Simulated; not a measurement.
CsO2:

```xyz
3
Lattice="-2.2385 2.2385 3.6750 2.2385 -2.2385 3.6750 2.2385 2.2385 -3.6750" Properties=species:S:1:pos:R:3 pbc="T T T"
Cs    0.0000    0.0000    0.0000
O     0.0000    0.0000    4.2711
O     0.0000    0.0000    3.0789
```

Base run:

| Quantity | Value |
| --- | --- |
| Program | unnamed code |
| Functional | PBEsol |
| Potentials or basis | built-in PAW |
| Cutoff | 420 eV (not typed: the program's choice for these potentials) |
| k mesh | 8 × 8 × 8 |
| Occupations | fermi-dirac, width 0.05 eV |
| Spin | no spin polarisation |

Its results: band gap on the k mesh none (metal or under the smearing width); pressure 5.4 GPa; largest force 8.608 eV/Å.

Problem. After a change of settings the same cell gave: band gap on the k mesh none (metal or under the smearing width); pressure 9.2 GPa; largest force 9.599 eV/Å. Which change was it?
A. functional from PBEsol to LDA
B. functional from PBEsol to r2SCAN; cutoff from 420 eV (not typed: the program's choice for these potentials) to 500 eV (not typed: the program's choice for these potentials)
C. functional from PBEsol to revPBE
D. functional from PBEsol to PBE

Solution. C.

revPBE binds less tightly than PBEsol, so the same cell stands under more pressure.

Caveats: spin-orbit coupling is left out, which moves the levels of the heavy elements; an odd number of electrons without spin polarisation forces a metal; a magnetic or distorted state may lie lower; the PAW data sets come from PBE, with cores solved anew for the run's functional, which leaves a small shift of forces and pressure.

Cost: 7 timed runs behind this (inputs of 3 atoms) took 4.4 to 10 s of wall time each (median 4.7 s), on 2 threads of Arm Neoverse V2. Among them: PBEsol band structure, 4.4 s; LDA band structure, 4.5 s; PBE band structure, 4.5 s; revPBE band structure, 4.7 s; r2SCAN band structure, 10 s. Each time covers all that its run computed. The hosts were shared, and the program was a development build.
